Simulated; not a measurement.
# Relaxing ScAg₄

Method: DFT PBE, scalar-relativistic, plane waves, PAW. Cutoff 420 eV, Γ-centred k mesh, Gaussian smearing, no spin polarisation in the final step.

The start is a database structure of ScAg₄, space group I4/m (No. 87).

```
Sc Ag
1.0
    -3.28700    3.28700    2.03430
     3.28700   -3.28700    2.03430
     3.28700    3.28700   -2.03430
Sc Ag
1 4
Direct
  0.00000 0.00000 0.00000
  0.60000 0.20000 0.80000
  0.80000 0.60000 0.40000
  0.40000 0.80000 0.20000
  0.20000 0.40000 0.60000
```

Steps on the 12×12×12 mesh (5 atoms). 4 of 5 steps are shown, and the free energy counts from the last. Trial steps that were taken back and renewals of the plane-wave basis can be among the rows.

```tsv
step	ΔF (meV/atom)	V (Å³/atom)	P (GPa)	largest force component (eV/Å)
1	7.6	17.58	3.78	0.011
2	10.9	19.11	-3.70	0.026
3	0.3	18.30	-0.24	0.002
5	0.0	18.26	-0.03	0.000
```

A final relaxation ran on a 12×12×12 mesh. The relaxed crystal, I4/m (No. 87):

```cif
data_structure
_symmetry_space_group_name_H-M 'I4/m'
_symmetry_Int_Tables_number 87
_cell_length_a 6.6628
_cell_length_b 6.6628
_cell_length_c 4.1128
_cell_angle_alpha 90.000
_cell_angle_beta 90.000
_cell_angle_gamma 90.000
_cell_volume 182.58
loop_
_atom_site_label
_atom_site_type_symbol
_atom_site_symmetry_multiplicity
_atom_site_Wyckoff_symbol
_atom_site_fract_x
_atom_site_fract_y
_atom_site_fract_z
_atom_site_occupancy
Sc1 Sc 2 a 0.00000 0.00000 0.00000 1
Ag1 Ag 8 h 0.20002 0.59967 0.00000 1
```

```yaml
Volume_per_atom: 18.26 Å³
Density: 8.67 g/cm³
Energy_over_the_elements: -0.21 eV/atom
Gap_on_the_12×12×12_mesh: 0 eV (a metal)
```

Energies over the elements count from the elements' standard structures at the same level, with no empirical corrections.

The final run used a 12×12×12 mesh on its 5-atom cell and 0.10 eV smearing. For metals, differences of a few meV/atom aren't resolved.

A structure relaxed within its symmetry needn't be a true minimum.

Cost: 2 runs of about 3.2 core-minutes in all, on Intel Xeon Platinum 8581C (Emerald Rapids) (shared hosts).